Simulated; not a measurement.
# Deforming C

```yaml
crystal:
  lattice:
    - [1.22803, 0.70900, 3.34701]
    - [-1.22803, 0.70900, 3.34701]
    - [0.00000, -1.41800, 3.34701]
  atoms:
    - { symbol: C, position: [0.16400, 0.16400, 0.16400] }
    - { symbol: C, position: [0.83600, 0.83600, 0.83600] }
```

Atoms are numbered in the order listed.

The cell is COD entry 1200018, as deposited and not checked against the literature; nothing was relaxed. It is an old determination, and later ones may differ.

Method: DFT, PBEsol, PAW with the program's default frozen-core files, scalar-relativistic.

Settings: a Γ-centred 17×17×17 k mesh, Fermi–Dirac smearing of 0.03 eV, cutoff 420 eV, no spin polarisation; the PAW files were made with PBE, and the program remakes their frozen cores for this functional.

The unchanged cell is at 1.16 GPa.

Semilocal functionals give too small gaps.

x, y and z are the Cartesian axes of the cell as listed; fractional coordinates follow a strain, and an engineering shear is twice the off-diagonal strain component.

(1) One change gave: energy change +5.3 meV/atom; stress change (xx, yy, zz, yz, xz, xy) 0.34, 0.02, 0.02, 0.03, 0.18, 9.34 GPa, compression positive; change of the force on C1 (-0.304, -0.061, 0.002) eV/Å. Which change was it?
A. equal xy, yz and zx engineering shear strains of +2 %
B. equal xy, yz and zx engineering shear strains of -1 %
C. equal xy, yz and zx engineering shear strains of +1 %
D. equal xy, yz and zx engineering shear strains of -2 %

Answers

(1) D. For equal xy, yz and zx engineering shear strains of -1 %: energy change +1.3 meV/atom; stress change (xx, yy, zz, yz, xz, xy) 0.12, -0.03, 0.01, 0.04, 0.11, 4.68 GPa, compression positive; change of the force on C1 (-0.152, -0.027, 0.001) eV/Å. For equal xy, yz and zx engineering shear strains of +1 %: energy change +1.3 meV/atom; stress change (xx, yy, zz, yz, xz, xy) -0.02, 0.11, 0.00, -0.08, -0.15, -4.70 GPa, compression positive; change of the force on C1 (0.151, 0.020, 0.001) eV/Å. For equal xy, yz and zx engineering shear strains of +2 %: energy change +5.4 meV/atom; stress change (xx, yy, zz, yz, xz, xy) 0.06, 0.30, 0.02, -0.20, -0.34, -9.40 GPa, compression positive; change of the force on C1 (0.301, 0.034, 0.002) eV/Å.

Timing: 5 timed runs behind this (inputs of 2 atoms) needed 10 to 26 s of wall time each (median 11 s), on one thread of Arm Neoverse V2 or Intel Xeon 6975P-C (Granite Rapids). Launch command: `dft run input.yaml --threads 1 --pin off --max-ram 3072MiB --backend cpu --events-out ev --progress --plain --runs-dir out`. The hosts were shared with other jobs. The program was a development build.
